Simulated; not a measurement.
Input and output for SnPd3: DFT, PBE, PAW with the program's default frozen-core files, scalar-relativistic. This run: cell and atoms relaxed.

The cell is entry 1522849 of the Crystallography Open Database, unrelaxed.

Command: `dft run input.yaml --threads 1 --pin off --max-ram 3072MiB --backend cpu --events-out ev --progress --plain --runs-dir out` It took 89 s on 1 thread of Arm Neoverse V2, on a shared host, peak memory 0.47 GiB.

```yaml
crystal:
  lattice:
    - [4.07, 0.0, 0.0]
    - [0.0, 4.07, 0.0]
    - [0.0, 0.0, 3.72]
  atoms:
    - { symbol: Sn, position: [0.0, 0.0, 0.0] }
    - { symbol: Pd, position: [0.0, 0.5, 0.5] }
    - { symbol: Pd, position: [0.5, 0.0, 0.5] }
    - { symbol: Pd, position: [0.5, 0.5, 0.0] }
kpoints:
  mp_grid: { grid: [9, 9, 10] }
scf:
  occupations: { method: fermi_dirac, width: 0.05 }
hamiltonian:
  xc: pbe
  pseudopotentials: { kind: paw }
output:
  forces: true
  stress: true
  write_density: true
  write_potential: true
  elf: true
  volumetric_format: npy
relax:
  f_tol: 0.005
  max_steps: 50
  cell: {}
```

Output:

```
Engine: dft
Pseudopotentials: kind: paw
Pseudopotential: Sn, paw, valence charge 14, recommended cutoff 420 eV (normal), Sn.paw
Pseudopotential: Pd, paw, valence charge 18, recommended cutoff 420 eV (normal), Pd.paw
Functional definition: PBE
  parameter kappa = 0.804
  parameter beta = 0.06672455060314922
  exchange = pbe_x(kappa = kappa, mu = beta*pi^2/3)
  correlation = pbe_c(beta = beta)
Crystal: 4 atoms, lattice volume = 61.621 Å³
Basis set: ecut = 420 eV, 1221 PW (Γ), exchange–correlation on 60×60×50 points (8 copies of the dense FFT grid, shifted against one another)
Bands: 41, of which v1, the nominal top of the filled ones, is band 34 counted from 1 (33 counted from 0)
Symmetry: 16 space group operations
Space group: P4/mmm (ITA 123), of the structure as read, at distance tolerance 3.9e-5 Å
k-points: 90 of 810
Non-local potential: Sn, projectors of the file, l = 0: 2, l = 1: 2, l = 2: 2, l = 3: 2
Non-local potential: Pd, projectors of the file, l = 0: 2, l = 1: 2, l = 2: 2, l = 3: 1
PAW form: soft (Blöchl's): semilocal exchange-correlation on the pseudo side does not see the compensation charge
PAW one-centre angular grid: Sn, 590 points (default); XC on 64 Gauss nodes
PAW one-centre angular grid: Pd, 590 points (default); XC on 64 Gauss nodes
Initial density: superposition of atomic densities (neutral atoms: chi_scale 0, normalization atom), corrected by the library's trained network
Initial wavefunctions: pseudopotential atomic-orbital guess
Functional: x = pbe(κ = 0.804, μ = 0.2195149727645171), c = pbe(β = 0.06672455060314922)
SCF iter   1: F=—  HF=-26944.533638 eV  |F-HF|=—  |Δ(HF+E_count)|=         —  Δρ=4.60e-3  dr2=1.46e-2  ethr=1.77e-3  ⟨swp⟩=6.3  Hψ=14668  notcnv=0  defer=5
preconditioner: auto → Kerker (q_TF=auto, 2.773 Å⁻¹)  [metal: Δε(μ)=0.046 eV  Ē_g=13.034 eV  σ=0.050 eV  W_gap=0.22  n_scr=26 (ndim 8)  ℏωp=31.4 eV  f_vac=0.000  D(μ)=0.86/eV (n_scr^D=4)]
SCF iter   2: F=—  HF=-26944.533036 eV  |F-HF|=—  |Δ(HF+E_count)|=   6.02e-4  Δρ=2.22e-3  dr2=4.37e-3  ethr=2.14e-5  ⟨swp⟩=1.6  Hψ=4688  notcnv=0  defer=45
SCF iter   3: F=—  HF=-26944.532510 eV  |F-HF|=—  |Δ(HF+E_count)|=   5.25e-4  Δρ=5.00e-4  dr2=4.52e-4  ethr=6.43e-6  ⟨swp⟩=1.1  Hψ=3554  notcnv=0  defer=45
SCF iter   4: F=—  HF=-26944.532411 eV  |F-HF|=—  |Δ(HF+E_count)|=   9.94e-5  Δρ=1.66e-4  dr2=1.94e-5  ethr=6.65e-7  ⟨swp⟩=2.0  Hψ=4862  notcnv=0  defer=45
SCF iter   5: F=—  HF=-26944.532430 eV  |F-HF|=—  |Δ(HF+E_count)|=   1.88e-5  Δρ=3.77e-5  dr2=9.80e-7  ethr=2.85e-8  ⟨swp⟩=2.0  Hψ=5066  notcnv=0  defer=45
SCF iter   6: F=-26944.532429 eV  HF=-26944.532429 eV  |F-HF|=4.27e-8  |Δ(HF+E_count)|=   1.53e-7  Δρ=1.15e-5  dr2=7.49e-8  ethr=1.47e-10  ⟨swp⟩=8.8  Hψ=22881  notcnv=0
SCF 1 converged in 6 iterations: F = -26944.532429 eV  dr2 = 7.49e-8
  greatest PAW one-centre occupation: 0.999 electrons in one spin orbital (limit 2), on the Pd atom at site 3 (counted from 0), in its partial waves of l = 0
relax step   1: F+E_penalty+E_count = -26944.53242933 eV  Δ(F+E_penalty+E_count) = +0.000e0 eV  max|allowed force component| = 5.502e-29 eV/Å  Δτ_max = 0.0000 Å  P = +12.618 GPa  Ω = 61.621 Å³  (6 SCF iters, dr2 threshold 1.00e-7 eV, accepted)
Crystal: 4 atoms, lattice volume = 67.326 Å³
Basis set: ecut = 420 eV, 1309 PW (Γ), exchange–correlation on 60×60×50 points (8 copies of the dense FFT grid, shifted against one another)
Initial density: handed on by an earlier stage of this run
Initial wavefunctions: those handed on with the density
iter 1 solved again at ethr=2.28e-4 eV; its pass at ethr=3.10e-3 eV (dr2=1.55e-1 eV) is discarded
SCF iter   1: F=—  HF=-26944.755967 eV  |F-HF|=—  |Δ(HF+E_count)|=         —  Δρ=1.21e-2  dr2=1.55e-1  ethr=2.28e-4  ⟨swp⟩=1.9  Hψ=16960  notcnv=0
preconditioner: auto → Kerker (q_TF=auto, 2.733 Å⁻¹)  [metal: Δε(μ)=0.061 eV  Ē_g=12.363 eV  σ=0.050 eV  W_gap=0.29  n_scr=26 (ndim 8)  ℏωp=30.0 eV  f_vac=0.000  D(μ)=0.85/eV (n_scr^D=0)]
SCF iter   2: F=—  HF=-26944.733892 eV  |F-HF|=—  |Δ(HF+E_count)|=   2.21e-2  Δρ=6.52e-3  dr2=4.89e-2  ethr=2.28e-4  ⟨swp⟩=2.0  Hψ=4302  notcnv=0
SCF iter   3: F=—  HF=-26944.723968 eV  |F-HF|=—  |Δ(HF+E_count)|=   9.92e-3  Δρ=1.40e-3  dr2=3.17e-3  ethr=7.19e-5  ⟨swp⟩=2.0  Hψ=4555  notcnv=0
SCF iter   4: F=—  HF=-26944.723360 eV  |F-HF|=—  |Δ(HF+E_count)|=   6.08e-4  Δρ=3.78e-4  dr2=1.22e-4  ethr=4.66e-6  ⟨swp⟩=1.8  Hψ=4933  notcnv=0
SCF iter   5: F=—  HF=-26944.723405 eV  |F-HF|=—  |Δ(HF+E_count)|=   4.49e-5  Δρ=7.78e-5  dr2=5.37e-6  ethr=1.79e-7  ⟨swp⟩=2.0  Hψ=5050  notcnv=0
SCF iter   6: F=-26944.723404 eV  HF=-26944.723405 eV  |F-HF|=1.84e-7  |Δ(HF+E_count)|=   3.71e-7  Δρ=2.03e-5  dr2=3.36e-7  ethr=5.88e-10  ⟨swp⟩=7.3  Hψ=24583  notcnv=0
SCF 2 converged in 6 iterations: F = -26944.723404 eV  dr2 = 3.36e-7
relax step   2: F+E_penalty+E_count = -26944.72340438 eV  Δ(F+E_penalty+E_count) = -1.910e-1 eV  max|allowed force component| = 3.132e-28 eV/Å  Δτ_max = 0.0000 Å  P = -2.755 GPa  Ω = 67.326 Å³  energy of the carried Pulay correction = -3.551e-3 eV  (6 SCF iters, dr2 threshold 4.00e-7 eV, accepted)
Crystal: 4 atoms, lattice volume = 66.226 Å³
Basis set: ecut = 420 eV, 1333 PW (Γ), exchange–correlation on 60×60×50 points (8 copies of the dense FFT grid, shifted against one another)
iter 1 solved again at ethr=1.61e-5 eV; its pass at ethr=3.10e-3 eV (dr2=1.10e-2 eV) is discarded
SCF iter   1: F=—  HF=-26944.770243 eV  |F-HF|=—  |Δ(HF+E_count)|=         —  Δρ=3.69e-3  dr2=1.07e-2  ethr=1.61e-5  ⟨swp⟩=2.0  Hψ=17827  notcnv=0
preconditioner: auto → Kerker (q_TF=auto, 2.740 Å⁻¹)  [metal: Δε(μ)=0.104 eV  Ē_g=12.477 eV  σ=0.050 eV  W_gap=0.40  n_scr=26 (ndim 8)  ℏωp=30.3 eV  f_vac=0.000  D(μ)=0.72/eV (n_scr^D=0)]
[... lines left out ...]
SCF 9 converged in 7 iterations: F = -26944.780994 eV  dr2 = 1.53e-14
relax step   9: F+E_penalty+E_count = -26944.78099426 eV  Δ(F+E_penalty+E_count) = -9.009e-6 eV  max|allowed force component| = 1.041e-28 eV/Å  Δτ_max = 0.0000 Å  P = +0.006 GPa  Ω = 65.902 Å³  stress off target by 1.45e-2 GPa  SCF on the basis re-selected at this cell (its energy is not comparable with the rows above)  (7 SCF iters)
basis re-selected at this cell: Δ(F+E_penalty+E_count) = -9.009e-6 eV, ΔP = -0.000 GPa vs the last step (what re-selecting the basis moved, of the pressure what is left beyond the Pulay correction that the steps carried, after the strain that the cell walked since its last selection, with what the two solves' SCF thresholds leave and, on support functions, any second-order correction that the steps lacked; it is no measure of the basis error at this ecutwfc). The dense FFT grid was sized anew with the basis: this SCF ran on 27×27×27 points, the steps before it on 30×30×27, so part of this shift can come from that change (see relax.cell in the input reference). This SCF's stress stands 1.45e-2 GPa from its target on what of the cell is left free (relax.cell.stress_tol is 5.00e-2 GPa) and its largest allowed force component is 1.04e-28 eV/Å (relax.f_tol is 5.00e-3 eV/Å): within both
SCF converged after 7 iterations
Free energy (F): -26944.780994 eV
Harris-Foulkes:  -26944.780994 eV  (|F-HF|=1.09e-11)
Internal energy: -26944.773571 eV  (E = F + TS)
E sigma→0 (E₀):  -26944.777283 eV
Entropy (-TS):   -0.007423 eV (-1.856 meV/atom)
Fermi energy:    17.951392 eV
--- Per-component energies (eV) ---
  E_band       = -491.359020
  E_kinetic    = 1731.756458
  E_local      = -6280.935880  (includes V_loc(G=0)·N_el)
  E_nonlocal   = 620.891419
  E_hartree    = 2760.117442
  E_xc         = -889.003355
  E_vxc        = -731.886521  (∫ρ·V_xc dr)
  E_paw        = -15392.097598  (= ΣΔE_a)
  E_vpaw       = -1351.419916  (= ΣTr[D̂ρ^β])
  E_aug_tail   = 0.000537  (compensation charges beyond the density's cutoff)
  E_ewald      = -9495.502593
  E_smearing   = -0.007423  (= −TS)
  E_closure    = 0.000000  (closes the sum)
  Σ components = -26944.780994   (vs F -26944.780994, Δ=0.00e0)
--- Forces (eV/Å), atoms counted from 1 ---
  atom   1  Sn    -0.00000000    -0.00000000     0.00000000
  atom   2  Pd     0.00000000    -0.00000000     0.00000000
  atom   3  Pd     0.00000000     0.00000000     0.00000000
  atom   4  Pd     0.00000000     0.00000000     0.00000000
  max |Σ_I F_I| component: 2.15e-28 eV/Å
--- Stress (GPa, compression-positive) ---
        0.001020       0.000000       0.000000
        0.000000       0.001020       0.000000
        0.000000       0.000000       0.014472
  P = ⅓ Tr σ = 0.0055 GPa (0.055 kbar)
--- Band table (eV; the first three rows and the last of 90) ---
  k-point 0: bands = ["-66.0674", "-66.0348", "-66.0342", "-31.8956", "-31.8956", "-31.8955", "-31.8229", "-31.8229", "-31.8229", "-31.6558", "-31.6558", "-31.6550", "-3.3897", "-3.3895", "-3.3749", "-3.3749", "-3.3747", "7.9677", "12.9325", "13.7978", "13.7983", "13.8407", "13.8411", "13.8411", "15.9755", "15.9755", "15.9761", "17.0007", "17.0015", "17.4693", "17.8530", "17.8530", "17.8535", "17.9055", "17.9064", "17.9064", "21.7452", "25.1664", "25.1669", "26.9491", "26.9492"]
  k-point 1: bands = ["-66.0667", "-66.0349", "-66.0347", "-31.8933", "-31.8933", "-31.8922", "-31.8236", "-31.8236", "-31.8231", "-31.6588", "-31.6575", "-31.6575", "-3.3886", "-3.3865", "-3.3746", "-3.3742", "-3.3742", "8.0617", "12.9953", "13.7298", "13.8606", "13.8606", "13.8640", "13.8718", "15.8355", "15.8355", "15.9399", "16.8442", "16.9982", "17.4041", "17.4396", "17.4396", "17.4948", "17.9057", "18.5164", "18.5164", "22.0744", "25.1633", "25.2431", "26.9132", "26.9132"]
  k-point 2: bands = ["-66.0647", "-66.0369", "-66.0347", "-31.8869", "-31.8869", "-31.8830", "-31.8257", "-31.8257", "-31.8236", "-31.6691", "-31.6619", "-31.6619", "-3.3863", "-3.3780", "-3.3741", "-3.3723", "-3.3723", "8.3355", "13.1411", "13.5041", "13.9066", "13.9066", "13.9288", "14.0830", "15.5726", "15.5726", "15.8416", "16.3080", "16.9773", "17.0321", "17.0559", "17.0559", "17.2275", "17.9062", "19.3659", "19.3659", "22.3638", "25.1570", "25.5860", "26.5068", "26.5068"]
  k-point 89: bands = ["-66.0460", "-66.0453", "-66.0448", "-31.9177", "-31.9172", "-31.9170", "-31.8564", "-31.7607", "-31.7589", "-31.7585", "-31.6257", "-31.6234", "-3.3862", "-3.3861", "-3.3855", "-3.3426", "-3.3418", "9.8438", "13.6291", "13.6509", "13.7288", "15.0220", "15.0376", "15.1051", "15.2941", "15.3854", "15.4738", "16.1418", "16.2388", "16.2607", "16.4203", "16.4438", "17.5738", "17.6260", "17.6616", "18.5902", "18.8651", "22.6035", "22.6917", "22.9429", "31.3564"]
--- Relaxed structure (7 steps of the walk, 7 accepted, 2 SCFs on fresh bases) ---
  F+E_penalty+E_count = -26944.78099426 eV   max|allowed force component| = 1.041e-28 eV/Å   (the final SCF, on the basis selected at the relaxed cell)
  cell:  # Å, volume = 65.9019 Å³
    - [4.03929600009707, -1.584523075518248e-33, 0.0]
    - [-1.584523075518248e-33, 4.03929600009707, 0.0]
    - [0.0, 0.0, 4.039121198785099]
  atoms:
    - { symbol: Sn, position: [-4.047079752063219e-34, -1.8874338040844345e-36, 0.0] }
    - { symbol: Pd, position: [6.420654119121627e-34, 0.49999999999999994, 0.49999999999999994] }
    - { symbol: Pd, position: [0.49999999999999994, -5.704180203621777e-37, 0.49999999999999994] }
    - { symbol: Pd, position: [0.49999999999999994, 0.49999999999999994, 0.0] }
```

Next run, as changes to the input before:

```diff
   lattice:
-    - [4.07, 0.0, 0.0]
-    - [0.0, 4.07, 0.0]
-    - [0.0, 0.0, 3.72]
+    - [4.0392960001, 0.0, 0.0]
+    - [0.0, 4.0392960001, 0.0]
+    - [0.0, 0.0, 4.0391211988]
   atoms:
   stress: true
-  write_density: true
-  write_potential: true
-  elf: true
-  volumetric_format: npy
-relax:
-  f_tol: 0.005
-  max_steps: 50
-  cell: {}
+  eigenvalues: true
+  efg: { contact_densities: true }
+  populations: true
```

Command: `dft run input.yaml --threads 1 --pin off --max-ram 3072MiB --backend cpu --events-out ev --progress --plain --runs-dir out` It took 13 s on 1 thread of Arm Neoverse V2, with other jobs on the host, peak memory 0.48 GiB.

Results part of the output:

```
Warning: 32 symmetry operations that the atoms keep within the bar at which the run's group was sought (crystal.symmetry.tolerance 1.0e-5, or twice it) were not taken beside the 16 unitary ones that the detection took (of a slab, those that keep its plane). If the more symmetric cell is meant, write the vectors of crystal.lattice to more decimals, or, with the positions in fractional coordinates, 
SCF 1 converged in 6 iterations: F = -26944.780994 eV  dr2 = 3.10e-8
  greatest PAW one-centre occupation: 0.999 electrons in one spin orbital (limit 2), on the Pd atom at site 3 (counted from 0), in its partial waves of l = 0
SCF converged after 6 iterations
Free energy (F): -26944.780994 eV
Harris-Foulkes:  -26944.780994 eV  (|F-HF|=1.37e-8)
Internal energy: -26944.773571 eV  (E = F + TS)
E sigma→0 (E₀):  -26944.777283 eV
Entropy (-TS):   -0.007423 eV (-1.856 meV/atom)
Fermi energy:    17.951442 eV
--- Per-component energies (eV) ---
  E_band       = -491.355417
  E_kinetic    = 1731.755207
  E_local      = -6280.925984  (includes V_loc(G=0)·N_el)
  E_nonlocal   = 620.888682
  E_hartree    = 2760.110147
  E_xc         = -889.003528
  E_vxc        = -731.886762  (∫ρ·V_xc dr)
  E_paw        = -15392.096040  (= ΣΔE_a)
  E_vpaw       = -1351.418156  (= ΣTr[D̂ρ^β])
[... lines left out ...]
  atom   1  Sn V_zz =    +0.027335   η = 0.0000   by run symmetry: allowed
            electrostatic potential = -8181.274782 V   contact ρ = 1236350.095621 e/Å³
  atom   2  Pd V_zz =    -7.703143   η = 0.0052   by run symmetry: allowed
            electrostatic potential = -7254.622081 V   contact ρ = 865641.807324 e/Å³
  atom   3  Pd V_zz =    -7.703143   η = 0.0052   by run symmetry: allowed
            electrostatic potential = -7254.622081 V   contact ρ = 865641.807324 e/Å³
  atom   4  Pd V_zz =    -7.711817   η = 0.0000   by run symmetry: allowed
            electrostatic potential = -7254.623004 V   contact ρ = 865641.816056 e/Å³
--- Band table (eV; the first three rows and the last of 90) ---
  k-point 0: bands = ["-66.0673", "-66.0347", "-66.0341", "-31.8956", "-31.8956", "-31.8954", "-31.8229", "-31.8228", "-31.8228", "-31.6558", "-31.6558", "-31.6549", "-3.3897", "-3.3894", "-3.3749", "-3.3749", "-3.3747", "7.9677", "12.9325", "13.7979", "13.7984", "13.8408", "13.8412", "13.8412", "15.9756", "15.9756", "15.9761", "17.0007", "17.0016", "17.4694", "17.8530", "17.8530", "17.8535", "17.9056", "17.9065", "17.9065", "21.7452", "25.1664", "25.1669", "26.9491", "26.9491"]
  k-point 1: bands = ["-66.0666", "-66.0348", "-66.0347", "-31.8933", "-31.8933", "-31.8921", "-31.8235", "-31.8235", "-31.8230", "-31.6587", "-31.6574", "-31.6574", "-3.3886", "-3.3864", "-3.3745", "-3.3741", "-3.3741", "8.0617", "12.9953", "13.7299", "13.8606", "13.8606", "13.8640", "13.8719", "15.8356", "15.8356", "15.9400", "16.8443", "16.9982", "17.4042", "17.4397", "17.4397", "17.4948", "17.9058", "18.5164", "18.5164", "22.0744", "25.1633", "25.2432", "26.9132", "26.9132"]
  k-point 2: bands = ["-66.0646", "-66.0368", "-66.0347", "-31.8869", "-31.8869", "-31.8830", "-31.8256", "-31.8256", "-31.8235", "-31.6691", "-31.6618", "-31.6618", "-3.3863", "-3.3780", "-3.3741", "-3.3723", "-3.3723", "8.3355", "13.1410", "13.5041", "13.9066", "13.9066", "13.9288", "14.0830", "15.5727", "15.5727", "15.8416", "16.3081", "16.9773", "17.0322", "17.0560", "17.0560", "17.2275", "17.9063", "19.3659", "19.3659", "22.3638", "25.1570", "25.5860", "26.5068", "26.5068"]
  k-point 89: bands = ["-66.0459", "-66.0452", "-66.0447", "-31.9176", "-31.9171", "-31.9169", "-31.8563", "-31.7606", "-31.7589", "-31.7584", "-31.6256", "-31.6234", "-3.3862", "-3.3861", "-3.3854", "-3.3425", "-3.3418", "9.8438", "13.6291", "13.6509", "13.7288", "15.0220", "15.0377", "15.1052", "15.2942", "15.3855", "15.4738", "16.1419", "16.2388", "16.2607", "16.4204", "16.4438", "17.5739", "17.6261", "17.6617", "18.5902", "18.8651", "22.6036", "22.6917", "22.9430", "31.3564"]
--- Löwdin populations: 4 sites ---
  site symbol       q [e]
     0     Sn     14.9742
     1     Pd     17.4104
     2     Pd     17.4104
     3     Pd     17.4104
  spilling = 0.011684 (of n_electrons = 68.000000)
```

Spin–orbit coupling is left out, which matters for the heavy atoms.
